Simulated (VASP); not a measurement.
Crystal: PrZn.

```
Pr Zn
1.0
     3.69200    0.00000    0.00000
     0.00000    3.69200    0.00000
     0.00000    0.00000    3.69200
Pr Zn
1 1
Cartesian
  0.0000 0.0000 0.0000
  1.8460 1.8460 1.8460
```

```yaml
Program: VASP 6.6.1
Task: relaxation of cell and atoms
Functional: revTPSS
Potentials_or_basis: VASP PAW PBE potentials, release 64 (Pr, Zn)
Cutoff: 600 eV
k_mesh: 7 × 7 × 7
Occupations: methfessel-paxton, width 0.1 eV
Spin: collinear spin, ferromagnetic start
Starting_moments: "[2.0, 0.0] μB"
```

At the start: pressure -2.1 GPa; volume 25.16 Å³/atom.

Task: How do energy, volume and symmetry change on relaxing?

Result: Over 8 steps the energy falls by 14.8 meV/atom and the volume is 23.56 Å³/atom (-6.4 %); space group Pm-3m (No. 221, to 0.05 Å); moment 2.81 μB per cell.

Step by step:
```tsv
step	energy change (eV)	largest force (eV/Å)	pressure (GPa)	volume (Å³)
1	0.0000	0.0000	-2.14	50.33
2	-0.0274	0.0000	-0.92	47.92
3	-0.0295	0.0000	0.24	47.31
4	-0.0292	0.0000	-0.23	47.43
5	-0.0294	0.0000	-0.44	47.37
6	-0.0295	0.0000	-1.70	47.28
7	-0.0297	0.0000	1.03	47.01
8	-0.0297	0.0000	-0.06	47.11
```

Final structure:
```
Pr Zn
1.0
     3.61174    0.00000    0.00000
     0.00000    3.61174    0.00000
     0.00000    0.00000    3.61174
Pr Zn
1 1
Cartesian
  0.0000 0.0000 0.0000
  1.8059 1.8059 1.8059
```

Caveat: the magnetic or orbital state may not be the lowest; the PAW data sets were made with another functional, which shifts forces and pressure a little; without U or exact exchange the f levels are misplaced, which can close gaps and shift moments and volumes.

The revTPSS cell relaxation behind this (2 atoms in its input) took 31 min of wall time on one MPI rank of AMD EPYC 7R13 (Zen 3). The command was `mpirun -np 1 vasp_std > vasp.out`. The host was shared, so the time is rough.
